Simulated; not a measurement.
SiO2 — field gradients at the nuclei

The cell is an entry of the Crystallography Open Database (COD; perhaps a calculated or model structure) whose atoms were relaxed with PBE, the cell held.

Space group I2_12_12_1 (No. 24); a = 4.1154, b = 4.4201, c = 15.5724 Å.

```csv
site,Wyckoff,site symmetry,x,y,z
Si1,4c,..2,0.0000,0.2500,0.3108
Si3,4c,..2,0.5000,0.7500,0.0627
O5,8d,1,0.7397,0.5659,0.1282
O9,4a,2..,0.8224,0.0000,0.2500
O11,4b,.2.,0.7500,0.0563,0.5000
```

One atom of each set is listed; the run and its k-mesh use a cell of 12 atoms with edges of 8.35, 8.35, 8.35 Å.

Level of theory: DFT, PBE, plane waves and PAW, scalar-relativistic, 420 eV cutoff, Γ-centred 7×7×7 k-points, Fermi–Dirac smearing 0.02 eV.

Conventions: |V_zz| ≥ |V_yy| ≥ |V_xx|, η = (V_xx − V_yy)/V_zz, C_Q = eQV_zz/h.

¹⁷O: I = 5/2, Q = -25.58 mb. Nuclear quadrupole moments: year-2017 set (Pyykkö).

Question: What field gradients does the calculation give at each kind of site?

Answer: 

| site | atoms | first shell | V_xx, V_yy, V_zz (10²¹ V/m²) | η | C_Q (MHz) |
| --- | --- | --- | --- | --- | --- |
| Si1 | 2 | 4 O at 1.63–1.65 Å | -0.32, -0.97, 1.29 | 0.50 | – |
| Si3 | 2 | 4 O at 1.64–1.66 Å | -2.21, -2.46, 4.67 | 0.05 | – |
| O5 | 4 | 2 Si at 1.64–1.65 Å, angle 120° | -1.34, -7.41, 8.75 | 0.69 | -5.41 |
| O9 | 2 | 2 Si at 1.63 Å, angle 127° | -2.01, -6.73, 8.74 | 0.54 | -5.41 |
| O11 | 2 | 2 Si at 1.66 Å, angle 118° | -0.80, -8.48, 9.27 | 0.83 | -5.73 |

At O5 and O9 V_zz runs parallel to the line that joins its two neighbours (within 8°) in each case.

Si has no stable isotope with a ground-state quadrupole moment in the table, so no C_Q is given.

At this cell the principal stresses reach 5 GPa in size with PBE, which can matter for small gradients.

Timing: the run behind this (12 atoms in its input) needed 40 s of wall time on one thread of AMD EPYC 9R45 (Zen 5), with a peak memory of 0.68 GiB. Launch command: `dft run input.yaml --threads 1 --pin off --max-ram 3072MiB --backend cpu --events-out ev --progress --plain --runs-dir out`. The host was shared, so the time is rough. The program was a development build.
